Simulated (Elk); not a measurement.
# SnS: equation of state with PBEsol

The system is SnS.

```xyz
4
Lattice="2.0740 -5.7400 0.0000 2.0740 5.7400 0.0000 0.0000 0.0000 4.1770" Properties=species:S:1:pos:R:3 pbc="T T T"
Sn    2.0740    4.3624    3.1327
Sn    2.0740   -4.3624    1.0442
S     2.0740    1.7335    3.1327
S     2.0740   -1.7335    1.0442
```

Measurements of this composition are mostly on another form, of space group No. 62.

```yaml
Program: Elk 11.2.3 (patched build)
Task: equation of state
Functional: PBEsol
Potentials_or_basis: APW+lo converged
rgkmax: 10
k_mesh: 7 × 7 × 7
Occupations: fermi-dirac, width 0.05 eV
Spin: no spin polarisation
Local_orbitals_added_to_the_species_files: "[\"S d\"]"
Muffin-tin_radii: Sn 2.52, S 2.13 bohr
gmaxvr: 20
lmaxapw: 10
lmaxo: 10
nrmtscf: 1.5
nxlo: 2
lorbcnd: yes
nempty: 8
epspot: 1e-06
epsengy: 1e-05
maxscl: 120
tforce: yes
```

```yaml
Equilibrium_volume: "23.01 Å³/atom (rough: see the caveat)"
Bulk_modulus_at_fixed_shape_and_positions: 65 GPa (rough)
```

Energy against volume, from the lowest point:
| volume (Å³/atom) | energy (meV/atom) |
| --- | --- |
| 23.371 | 0.00 |
| 23.869 | 5.03 |
| 24.366 | 13.66 |
| 24.863 | 25.48 |
| 25.360 | 40.16 |
| 25.858 | 57.39 |
| 26.355 | 76.87 |

All runs of the series together: 13 min on 8 threads of AMD EPYC 9R45 96-Core Processor (Zen 5) (shared host).

Caveat: the minimum lies near or beyond the end of the volumes run; the cell was scaled at fixed shape and fractional positions, which overstates the stiffness of a crystal with free parameters, most of all of layers and chains; the cell was measured hot, at 905 K.
